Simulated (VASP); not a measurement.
# VRu (Pm-3m) in VASP: notebook, part 2 of 2

VASP 6.6.1. Earlier steps stand in the parts before.

### Step 3. Single point, PBEsol, collinear spin, ferromagnetic start

The input, INCAR:

```
ADDGRID = F
ALGO = Normal
EDIFF = 1E-6
ENCUT = 460
GGA = PS
ISIF = 2
ISMEAR = -1
ISPIN = 2
LASPH = T
LCHARG = F
LMAXMIX = 4
LORBIT = 11
LREAL = F
LWAVE = F
MAGMOM = 1 2
NBANDS = 24
NELM = 100
PREC = Normal
SIGMA = 0.2
```

The input, KPOINTS:

```
k-points
0
Gamma
  7 7 7
```

The input, POSCAR:

```
VRu
1.0
    2.9900000000      0.0000000000      0.0000000000
    0.0000000000      2.9900000000      0.0000000000
    0.0000000000      0.0000000000      2.9900000000
Ru V
1 1
Direct
    0.0000000000      0.0000000000      0.0000000000
    0.5000000000      0.5000000000      0.5000000000
```

Potentials or basis: VASP PAW PBE potentials, release 64 (Ru_pv, V_sv).

Launch:

```console
$ cat potpaw_PBE.64/Ru_pv/POTCAR potpaw_PBE.64/V_sv/POTCAR > POTCAR
$ mpirun -np 1 vasp_std > vasp.out
```

OUTCAR:

```text
EDIFF = 1E-6
   ENCUT = 460
   GGA = PS
   ISIF = 2
   ISMEAR = -1
   ISPIN = 2
   LASPH = T
   LORBIT = 11
   LREAL = F
   NELM = 100
   PREC = Normal

 Found     20 irreducible k-points:

 Following reciprocal coordinates:
            Coordinates               Weight
  0.000000  0.000000  0.000000      1.000000
  0.142857  0.000000  0.000000      6.000000
  0.285714  0.000000  0.000000      6.000000
  0.428571  0.000000  0.000000      6.000000
  0.142857  0.142857  0.000000     12.000000
  0.285714  0.142857  0.000000     24.000000
   k-points           NKPTS =     20   k-points in BZ     NKDIM =     20   number of bands    NBANDS=     24
   number of dos      NEDOS =    301   number of ions     NIONS =      2
   total plane-waves  NPLWV =   4096
   dimension x,y,z NGX =    16 NGY =   16 NGZ =   16
   dimension x,y,z NGXF=    32 NGYF=   32 NGZF=   32
   ions per type =               1   1
   NGX,Y,Z   is equivalent  to a cutoff of   8.90,  8.90,  8.90 a.u.
   NGXF,Y,Z  is equivalent  to a cutoff of  17.79, 17.79, 17.79 a.u.
 SYSTEM =  unknown system
   PREC   = normal    normal or accurate (medium, high low for compatibility)
   ISTART =      0    job   : 0-new  1-cont  2-samecut
   ICHARG =      2    charge: 1-file 2-atom 10-const
   ISPIN  =      2    spin polarized calculation?
   LNONCOLLINEAR =      F non collinear calculations
   LSORBIT =      F    spin-orbit coupling
   LASPH  =      T    aspherical Exc in radial PAW
   ENCUT  =  460.0 eV  33.81 Ry    5.81 a.u.   5.23  5.23  5.23*2*pi/ulx,y,z
   NELM   =    100;   NELMIN=  2; NELMDL= -5     # of ELM steps
   EDIFF  = 0.1E-05   stopping-criterion for ELM
   LREAL  =      F    real-space projection
   EDIFFG = 0.1E-04   stopping-criterion for IOM
   NSW    =      0    number of steps for IOM
   IBRION =     -1    ionic relax: 0-MD 1-quasi-New 2-CG
   NFREE  =      0    steps in history (QN), initial steepest desc. (CG)
   ISIF   =      2    stress and relaxation
   ISYM   =      2    0-nonsym 1-usesym 2-fastsym
   POTIM  = 0.5000    time-step for ionic-motion
   TEBEG  =    0.0;   TEEND  =   0.0 temperature during run
   PSTRESS=    0.0 pullay stress
   NELECT =      27.0000    total number of electrons
   NUPDOWN=      -1.0000    fix difference up-down
[... 29 lines left out ...]
  ext. energy  EPLUGINS =         0.00000000
  ---------------------------------------------------
  free energy    TOTEN  =       -20.42569722 eV

  energy without entropy =      -20.09014903  energy(sigma->0) =      -20.25792312

 E-fermi :  11.8979     XC(G=0): -13.7513

 val. band max:       11.8710120043   @ k =   0.4286   0.4286   0.0000
 cond. band min:      11.9377514704   @ k =   0.4286   0.2857   0.0000
 fundamental gap:      0.0667394662
 Fermi energy:        11.8979207633

 spin component 1

 k-point     1 :       0.0000    0.0000    0.0000
  band No.  band energies     occupation
      1     -52.6057      1.00000
      2     -31.1241      1.00000
      3     -31.1241      1.00000
      4     -31.1241      1.00000
      5     -26.4459      1.00000
      6     -26.4459      1.00000
[... 151 lines left out ...]
     23      27.8806      0.00000
     24      29.7936      0.00000

 [... further k-points ...]

 spin component 2

 k-point     1 :       0.0000    0.0000    0.0000
  band No.  band energies     occupation
      1     -52.6025      1.00000
      2     -31.1245      1.00000
      3     -31.1245      1.00000
      4     -31.1245      1.00000
      5     -26.4427      1.00000
      6     -26.4427      1.00000
[... 151 lines left out ...]
     23      27.8818      0.00000
     24      29.7942      0.00000

 [... further k-points ...]

------------------------ aborting loop because EDIFF is reached ----------------------------------------

  FORCE on cell =-STRESS in cart. coord.  units (eV):
  Direction    XX          YY          ZZ          XY          YZ          ZX
  --------------------------------------------------------------------------------------
  -------------------------------------------------------------------------------------
  Total       -0.6546826     -0.6546826     -0.6546826     -0.0000000      0.0000000     -0.0000000
  in kB      -39.2398944    -39.2398944    -39.2398944     -0.0000000      0.0000000     -0.0000000
  external PRESSURE =     -39.2398944 kB  Pullay stress =       0.0000000 kB

 VOLUME and BASIS-vectors are now :
 -----------------------------------------------------------------------------
  energy-cutoff  :      460.00
  volume of cell :       26.73
      direct lattice vectors                 reciprocal lattice vectors
     2.990000000  0.000000000  0.000000000     0.334448161  0.000000000  0.000000000
     0.000000000  2.990000000  0.000000000     0.000000000  0.334448161  0.000000000
     0.000000000  0.000000000  2.990000000     0.000000000  0.000000000  0.334448161

 POSITION                                       TOTAL-FORCE (eV/Angst)
 -----------------------------------------------------------------------------------
      0.00000      0.00000      0.00000         0.000000      0.000000      0.000000
      1.49500      1.49500      1.49500         0.000000      0.000000      0.000000
 -----------------------------------------------------------------------------------
    total drift:                                0.000000      0.000000      0.000000

  FREE ENERGIE OF THE ION-ELECTRON SYSTEM (eV)
  ---------------------------------------------------
  free  energy   TOTEN  =       -20.4256972165 eV

  energy  without entropy=      -20.0901490326  energy(sigma->0) =      -20.25792312

 total charge

# of ion       s       p       d       tot
------------------------------------------
    1        0.413   6.302   6.014  12.728
    2        2.334   6.266   3.008  11.608
--------------------------------------------------
tot          2.747  12.568   9.021  24.336

 magnetization (x)

# of ion       s       p       d       tot
------------------------------------------
    1       -0.000   0.000  -0.000  -0.000
    2        0.000   0.000   0.003   0.003
--------------------------------------------------
tot          0.000   0.000   0.002   0.002
```

OSZICAR:

```text
N       E                     dE             d eps       ncg     rms          rms(c)
DAV:   1     0.278341157407E+03    0.27834E+03   -0.14583E+04  1920   0.116E+03
DAV:   2    -0.162181860930E+02   -0.29456E+03   -0.28440E+03  2056   0.392E+02
DAV:   3    -0.225826704258E+02   -0.63645E+01   -0.63398E+01  2376   0.667E+01
DAV:   4    -0.226190649326E+02   -0.36395E-01   -0.36390E-01  2040   0.537E+00
DAV:   5    -0.226194819689E+02   -0.41704E-03   -0.41684E-03  2320   0.523E-01    0.253E+01
DAV:   6    -0.233466259047E+02   -0.72714E+00   -0.22153E+01  2104   0.345E+01    0.195E+01
DAV:   7    -0.211615278742E+02    0.21851E+01   -0.31960E+01  2112   0.386E+01    0.896E+00
DAV:   8    -0.204520852410E+02    0.70944E+00   -0.16933E+00  2080   0.913E+00    0.273E+00
DAV:   9    -0.204334269245E+02    0.18658E-01   -0.54447E-02  2208   0.166E+00    0.122E+00
DAV:  10    -0.204268835612E+02    0.65434E-02   -0.59298E-03  2184   0.481E-01    0.683E-01
DAV:  11    -0.204257063608E+02    0.11772E-02   -0.18965E-03  2016   0.422E-01    0.164E-01
DAV:  12    -0.204256898532E+02    0.16508E-04   -0.29319E-04  2144   0.128E-01    0.531E-02
DAV:  13    -0.204256954392E+02   -0.55859E-05   -0.23443E-05  2136   0.330E-02    0.217E-02
DAV:  14    -0.204256971312E+02   -0.16920E-05   -0.78500E-06  1832   0.144E-02    0.757E-03
DAV:  15    -0.204256972165E+02   -0.85341E-07   -0.71241E-07  1088   0.468E-03
   1 F= -.20425697E+02 E0= -.20257923E+02  d E =-.335548E+00  mag=     0.0011
```

stdout:

```text
POSCAR found type information on POSCAR RuV
 POSCAR found :  2 types and       2 ions
 scaLAPACK will be used
 -----------------------------------------------------------------------------
|                                                                             |
|                                                                             |
|     You enforced a specific xc type in the INCAR file but a different       |
|     I HOPE YOU KNOW WHAT YOU ARE DOING!                                     |
|                                                                             |
 -----------------------------------------------------------------------------

 LDA part: xc-table for (Slater+PW92), standard interpolation
 POSCAR, INCAR and KPOINTS ok, starting setup
 FFT: planning ... GRIDC
 FFT: planning ... GRID_SOFT
 FFT: planning ... GRID
 WAVECAR not read
 entering main loop
```

The run converged, but some of its settings lie outside the range that counts as converged, so its numbers aren't taken as properties of the crystal.

Results:

```yaml
Free_energy: -20.4257 eV
Pressure: -3.9 GPa
Band_gap_on_the_k_mesh: none (metal or under the smearing width)
Net_moment: 0.00 μB per cell
Valence_electrons_inside_the_program's_atomic_spheres: Ru 12.73; V 11.61
```

Caveat: the PAW data sets were made with another functional, which shifts forces and pressure a little.
